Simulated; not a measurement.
Clean, relaxed (100) surface of AlN, space group P6_3mc (No. 186) (top face towards +c; held atoms: 1, 2, 3, 4, 5, 6, 7, 8, 9, 10, 11, 12, 13, 14, 15, 16, 17, 18, 19, 20, 21, 22, 23, 24):

```xyz
48
Lattice="6.2188 0.0000 0.0000 0.0000 9.9576 0.0000 0.0000 0.0000 22.2833" Properties=species:S:1:pos:R:3 pbc="T T T"
Al    3.1094    9.9498    8.0000
Al    3.1094    4.9710    8.0000
Al    0.0000    9.9498    8.0000
Al    0.0000    4.9710    8.0000
N     3.1094    3.0697    8.0000
N     3.1094    8.0485    8.0000
N     0.0000    3.0697    8.0000
N     0.0000    8.0485    8.0000
Al    4.6641    2.4816    8.8976
Al    4.6641    7.4604    8.8976
Al    1.5547    2.4816    8.8976
Al    1.5547    7.4604    8.8976
N     4.6641    0.5803    8.8976
N     4.6641    5.5591    8.8976
N     1.5547    0.5803    8.8976
N     1.5547    5.5591    8.8976
Al    4.6641    9.9498   10.6928
Al    4.6641    4.9710   10.6928
Al    1.5547    9.9498   10.6928
Al    1.5547    4.9710   10.6928
N     4.6641    3.0697   10.6928
N     4.6641    8.0485   10.6928
N     1.5547    3.0697   10.6928
N     1.5547    8.0485   10.6928
Al    0.0000    2.4722   11.5423
Al    0.0000    7.4510   11.5423
Al    3.1094    2.4722   11.5423
Al    3.1094    7.4510   11.5423
N     0.0000    0.5785   11.5646
N     0.0000    5.5573   11.5646
N     3.1094    0.5785   11.5646
N     3.1094    5.5573   11.5646
Al    0.0000    9.9794   13.4529
Al    0.0000    5.0006   13.4529
Al    3.1094    9.9794   13.4529
Al    3.1094    5.0006   13.4529
N     0.0000    3.1001   13.3875
N     0.0000    8.0788   13.3875
N     3.1094    3.1001   13.3875
N     3.1094    8.0788   13.3875
Al    1.5547    2.3535   14.0223
Al    1.5547    7.3323   14.0223
Al    4.6641    2.3535   14.0223
Al    4.6641    7.3323   14.0223
N     1.5547    0.5970   14.2366
N     1.5547    5.5758   14.2366
N     4.6641    0.5970   14.2366
N     4.6641    5.5758   14.2366
```

Theory: DFT PBE+D3(BJ), scalar-relativistic, plane waves, PAW. Cutoff 420 eV; k points 3×2×1 on the computed 52-atom cell (Γ-centred); Gaussian smearing, width 0.05 eV; no spin polarisation. A dipole correction removes the field between periodic images along c.

HCl is put on the top face, two molecules per 61.9 Å², and relaxed from 3 starts; the cell is lengthened along c to keep the vacuum. E_ads is per molecule, from the clean relaxed slab and the free relaxed molecule; negative means bound; no zero-point or thermal terms, forces under 0.04 eV/Å, and the free molecule is spin-polarised where open-shell. Heights count from the highest slab atom. Δp counts per cell along +c.

```
                                                start E_ads (eV) molecule lowest atom's height (Å) shortest contact  Δp (e·Å)
             upright, lowest atom H over a top N site       -3.35  splits into Cl + Cl + H + H                      0.89        H–N 1.03 Å    -0.488
            upright, lowest atom Cl over a top N site       -0.18                        whole                      3.02       Cl–N 3.04 Å    +0.283
random tilt, lowest atom Cl over a hollow N-N-Al site       -3.15  splits into Cl + Cl + H + H                      0.89        H–N 1.03 Å    -0.435
```

Each end is the local minimum that its start leads to. The pieces were run without spin polarisation.

Wall-clock times, where recorded: PBE+D3(BJ) cell relaxation (4 atoms), 12 s on 2 threads; PBE+D3(BJ) single point (3 runs, 4 to 52 atoms), 2.8 to 23 s each on 4 threads; PBE+D3(BJ) relaxation (5 runs, 2 to 52 atoms), 32 s to 13 min each on 1 to 4 threads. They ran on Arm Neoverse V1 or Intel Xeon 6975P-C (Granite Rapids), where recorded. Launch command of the longest: `dft run input.yaml --threads 4 --pin off --max-ram 12288MiB --backend cpu --events-out ev --progress --plain --runs-dir out`. Each time covers all that its run computed. Some hosts were shared with other jobs. The program was a development build.
